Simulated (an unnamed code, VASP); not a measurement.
# TiPt3 in VASP and in the unnamed code

INCAR

```
  PREC = Accurate
  ENCUT = 520
  EDIFF = 1E-6
  ISMEAR = 0
  SIGMA = 0.1
  LREAL = False
  LASPH = True
  NELM = 100
  ALGO = Fast
  ISIF = 2
  LWAVE = False
  LCHARG = False
  GGA = PE
  NBANDS = 29
```

File KPOINTS:

```
regular mesh
0
Gamma
  12 12 12
```

Contents of POSCAR:

```
TiPt3
1.0
    3.9330862200      0.0000000000      0.0000000000
    0.0000000000      3.9330862200      0.0000000000
    0.0000000000      0.0000000000      3.9330862200
Ti Pt
1 3
Direct
    0.0000000000      0.0000000000      0.0000000000
    0.0000000000      0.5000000000      0.5000000000
    0.5000000000      0.0000000000      0.5000000000
    0.5000000000      0.5000000000      0.0000000000
```

Input for the unnamed code:

```yaml
crystal:
  lattice:
    - [3.93308622, 0.0, 0.0]
    - [0.0, 3.93308622, 0.0]
    - [0.0, 0.0, 3.93308622]
  atoms:
    - { symbol: Ti, position: [0.0, 0.0, 0.0] }
    - { symbol: Pt, position: [0.0, 0.5, 0.5] }
    - { symbol: Pt, position: [0.5, 0.0, 0.5] }
    - { symbol: Pt, position: [0.5, 0.5, 0.0] }
basis:
  ecutwfc: 420
kpoints:
  mp_grid: { grid: [12, 12, 12] }
hamiltonian:
  xc: pbe
scf:
  occupations: { method: gaussian, width: 0.1 }
output:
  forces: true
  stress: true
  eigenvalues: true
```

Alike in both runs: task single point; functional PBE; k mesh 12 × 12 × 12; occupations gaussian, width 0.1 eV; no spin polarisation.

|  | VASP | unnamed code |
| --- | --- | --- |
| version | VASP 6.6.1 | unnamed code |
| potentials or method | VASP PAW PBE potentials, release 64 (Ti_sv, Pt) | scalar-relativistic, plane waves, PAW |
| plane-wave cutoff (eV) | 520 | 420 |
| valence electrons in the cell | 42 | 66 |

```tsv
	VASP	unnamed code	unnamed code less VASP
gap on the k mesh at the Fermi level (eV)	none	none	-
pressure (GPa)	2.4	2.7	+0.35
```

A gap of «none» marks a metal or a gap that the smearing closes. The two sets of potentials don't hold the same shells in valence.

Spin-orbit coupling is left out, which matters for the levels of Pt.

Cost of the runs:

- unnamed code: 17 s of wall time on 1 thread (processor not recorded), started by `dft run input.yaml --threads 1 --pin off --max-ram 1331MiB --backend cpu --events-out ev --progress --plain --runs-dir out`.

Each run was timed once on a shared host, so it is rough. A time includes anything else that the run computed. The unnamed code was a development build.
